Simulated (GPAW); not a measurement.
Ge:

```
CELL_PARAMETERS angstrom
3.99759 0.00000 0.00000
-1.99879 3.46201 0.00000
0.00000 0.00000 6.59938
ATOMIC_POSITIONS crystal
Ge 0.33333 0.66667 0.93710
Ge 0.66667 0.33333 0.43710
Ge 0.33333 0.66667 0.56290
Ge 0.66667 0.33333 0.06290
```

This isn't the form of Ge at room conditions, which is diamond.

```yaml
Program: GPAW 26.7.0
Task: relaxation of cell and atoms
Functional: revPBE
Potentials_or_basis: the program's PAW data sets (release 1.2.1) made for this functional
Cutoff: 600 eV
Basis: pw
k_mesh: 6 × 6 × 3
Occupations: fermi-dirac, width 0.05 eV
Spin: no spin polarisation
```

At the start: pressure 4.5 GPa; volume 22.83 Å³/atom.

**Question.** How do energy, volume and symmetry change on relaxing?

**Answer.** Over 5 steps the energy falls by 22.9 meV/atom and the volume is 24.49 Å³/atom (+7.3 %); space group P6_3/mmc (No. 194, to 0.05 Å).

Step by step:
```csv
step,energy change (eV),largest force (eV/Å),pressure (GPa),volume (Å³)
1,0.0000,0.0240,4.54,91.33
2,-0.0173,0.0151,4.06,91.97
3,-0.0914,0.0661,0.04,97.88
4,-0.0916,0.0460,0.01,97.92
5,-0.0918,0.0024,-0.01,97.96
```

Final structure:
```cif
data_structure
_symmetry_space_group_name_H-M 'P 1'
_symmetry_Int_Tables_number 1
_cell_length_a 4.0954
_cell_length_b 4.0954
_cell_length_c 6.7440
_cell_angle_alpha 90.000
_cell_angle_beta 90.000
_cell_angle_gamma 120.000
_cell_volume 97.96
loop_
_atom_site_label
_atom_site_type_symbol
_atom_site_fract_x
_atom_site_fract_y
_atom_site_fract_z
_atom_site_occupancy
Ge1 Ge 0.33333 0.66667 0.93719 1
Ge2 Ge 0.66667 0.33333 0.43719 1
Ge3 Ge 0.33333 0.66667 0.56281 1
Ge4 Ge 0.66667 0.33333 0.06281 1
```

Caveat: the real-space grid changes only in steps as the cell moves.

The revPBE cell relaxation behind this (4 atoms in its input) took 57 s (wall time) on one thread of Arm Neoverse V2. The host was shared with other jobs, which can slow a run.
